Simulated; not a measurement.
Structure: CaZn2P2 (started from an entry of an open crystallographic database), at its r2SCAN minimum. Space group P-3m1 (No. 164), trigonal; a = 4.014 Å, c = 6.811 Å in the conventional setting, 19.01 Å³ an atom. Ca has 6 P at 2.93 Å; Zn has 4 P at 2.42–2.52 Å; P has 4 Zn at 2.42–2.52 Å and 3 Ca at 2.93 Å.

The questions ask for values computed with a plane-wave code on this geometry. No spin polarisation and no zero-point or thermal motion.

Question: What gap does PBE give, and where are the band edges?

Answer: The PBE gap is indirect, 0.84 eV (Γ to M), below the direct gap of 1.05 eV at Γ.

Question: What does r2SCAN give for the gap (12×12×4 mesh)?

Answer: With r2SCAN the valence top lies at Γ and the conduction bottom at M, 1.12 eV higher; the smallest vertical gap, at Γ, is 1.43 eV. The gap differs by +0.28 eV from PBE's.

Question: What does r2SCANh give for the gap (6×6×2 mesh)?

Answer: r2SCANh gives an indirect gap of 1.60 eV, from Γ to M; the least direct gap is 1.98 eV at Γ. The gap differs by +0.76 eV from PBE's.

Question: What does HSE06 give for the gap (6×6×2 mesh)?

Answer: The HSE06 gap is indirect, 1.52 eV (Γ to M), below the direct gap of 1.94 eV at Γ. The gap differs by +0.68 eV from PBE's.

Question: Order these levels by the gap that they give, smallest first.
A. HSE06
B. r2SCANh
C. LDA
D. DDH-PBE0
E. r2SCAN
F. PBE
G. PBE0

Answer: C (0.70 eV), F (0.84 eV), E (1.12 eV), D (1.31 eV), A (1.52 eV), B (1.60 eV), G (2.17 eV).

Question: How strongly does the crystal screen a field with clamped ions (r2SCAN)?

Answer: The electronic dielectric tensor ε∞ is 9.76 along x and y, 9.37 along z. Born charges, averaged over directions: Ca +2.63, Zn +1.77, P -3.09 e.

Question: Relaxed again with PBEsol, is the cell stable at the zone centre, and where do its optical modes lie?

Answer: The zone-centre optical frequencies run from 88 to 297 cm⁻¹, none imaginary (the rest of the zone wasn't tested). With the long-range field the highest mode reaches 337 cm⁻¹. The program warns that the force constants, and all that is formed from them, aren't settled on this k mesh.

Question: What do these levels agree on?

Answer: r2SCAN covers 41 % of the step from PBE to HSE06. All these functionals give a gap of the same kind, indirect.

The meshes of the hybrids are coarse, so their gaps aren't converged to the digits shown.

Timing: 13 timed runs behind this needed 3.9 s to 3.9 min of wall time each (median 23 s), on 2 threads of AMD EPYC 7R13 (Zen 3), plus one NVIDIA H100 GPU for 4 of the runs. Of these: LDA single point (5 atoms), 3.9 s on 2 threads; PBE relaxation (5 atoms), 6.3 s on 2 threads; r2SCAN single point (5 atoms), 10 s on 2 threads; r2SCAN relaxation (5 atoms), 18 s on 2 threads; r2SCANh single point (5 atoms), 26 s on one NVIDIA H100 GPU, with 2 threads; PBEsol phonon run, 3.7 min on 2 threads. Launch command of the longest: `dft run input.yaml --threads 2 --pin off --max-ram 20275MiB --backend cpu --events-out ev --progress --plain --runs-dir out`. This isn't a like-for-like benchmark. The hosts were shared, so the times are rough. The program was a development build.
